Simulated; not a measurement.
# Band structure of SnSb

```yaml
crystal:
  lattice:
    - [2.15341, 1.24327, 3.57375]
    - [-2.15341, 1.24327, 3.57375]
    - [0.00000, -2.48655, 3.57375]
  atoms:
    - { symbol: Sn, position: [0.00000, 0.00000, 0.00000] }
    - { symbol: Sb, position: [0.50000, 0.50000, 0.50000] }
```

Atoms are numbered in the order listed.

The cell is COD entry 9013158, as deposited and not checked against the literature; nothing was relaxed. It is an old determination, and later ones may differ.

No spin–orbit coupling, which matters for the heavy atoms here.

These are results of an electronic-structure code, DFT, r2SCAN, all-electron LAPW, scalar-relativistic, not measurements.

Numerical set-up: a Γ-centred 12×12×12 k mesh, Fermi–Dirac smearing of 0.05 eV, basis error target 0.5 meV/atom, no spin polarisation.

Points in fractions of the reciprocal vectors of this cell: Γ (0, 0, 0), T (0.5, 0.5, 0.5), H2 (0.753, 0.247, 0.5), H0 (0.5, -0.247, 0.247), L (0.5, 0, 0), S0 (0.374, -0.374, 0), S2 (0.626, 0, 0.374), F (0.5, 0, 0.5). The path runs Γ–T–H2–H0–L–Γ–S0–S2–F. Energies are in eV from the Fermi level; (×n) counts levels within 4 meV of each other, which need not be degenerate by symmetry.

(1) List the levels at Γ between -20 and 1.5 eV.

(2) List the levels at L between -20 and 1.5 eV.

(3) List the levels at H0 between -20 and 1.5 eV.

(4) What is the band gap?

Results:

(1) -12.31, -2.18, -1.10, -0.89 (×2).

(2) -9.95, -8.44, -0.34, -0.27, 0.83, 0.91.

(3) -9.17, -7.28, -4.53 (×2), 1.01.

(4) none: with an odd electron count and no spin polarisation the bands can't all be full, a metal in this set-up (in compounds, spin order or a distortion in a larger cell can open a gap).

The run behind this (2 atoms in its input) took 75 s of wall time on one thread of Arm Neoverse V1, with a peak memory of 0.89 GiB. The command was `dft run input.yaml --threads 1 --pin off --max-ram 2048MiB --backend cpu --events-out ev --progress --plain --runs-dir out`. The host was shared, so the time is rough. The program was a development build.
